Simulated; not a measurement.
## Clamped-ion strain scan in AlAs

All numbers below come from DFT PBE, scalar-relativistic, plane waves, PAW. Cutoff 420 eV, Γ-centred 20×20×20 k-points, Gaussian smearing of 0.15 eV. No spin polarisation. Energies are free energies at this smearing, counted from the undisturbed cell; pressure is positive in compression.

The undisturbed cell (relaxed at this level; with this scan's settings it stands at -0.1 GPa; this rock-salt form isn't the usual structure):

```
Al As
1.0
     0.00000    2.65229    2.65229
     2.65229    0.00000    2.65229
     2.65229    2.65229    0.00000
Al As
1 1
Direct
  0.50000 0.50000 0.50000
  0.00000 0.00000 0.00000
```

The cell is strained by ε times the Voigt pattern (0, 0, 0, 1, 0, 0) (xx, yy, zz, yz, xz, xy; engineering shear) with fractional coordinates fixed. The cell is metallic on the mesh throughout.

```tsv
ε	ΔE (meV/atom)
-0.0400	2.4
-0.0200	0.6
0.0000	0.0
0.0100	0.2
0.0150	0.3
0.0250	0.9
0.0300	1.4
0.0350	1.9
```

Problem. Predict the stress summed along the pattern (GPa, tension positive) at each point.

Solution.
| ε | stress summed along the pattern (GPa, tension positive) |
| --- | --- |
| -0.0400 | -1.04 |
| -0.0200 | -0.52 |
| 0.0000 | 0.00 |
| 0.0100 | 0.26 |
| 0.0150 | 0.39 |
| 0.0250 | 0.65 |
| 0.0300 | 0.78 |
| 0.0350 | 0.91 |

Cost: 8 runs of about 3.8 core-minutes in all, on Arm Neoverse V1 (shared hosts).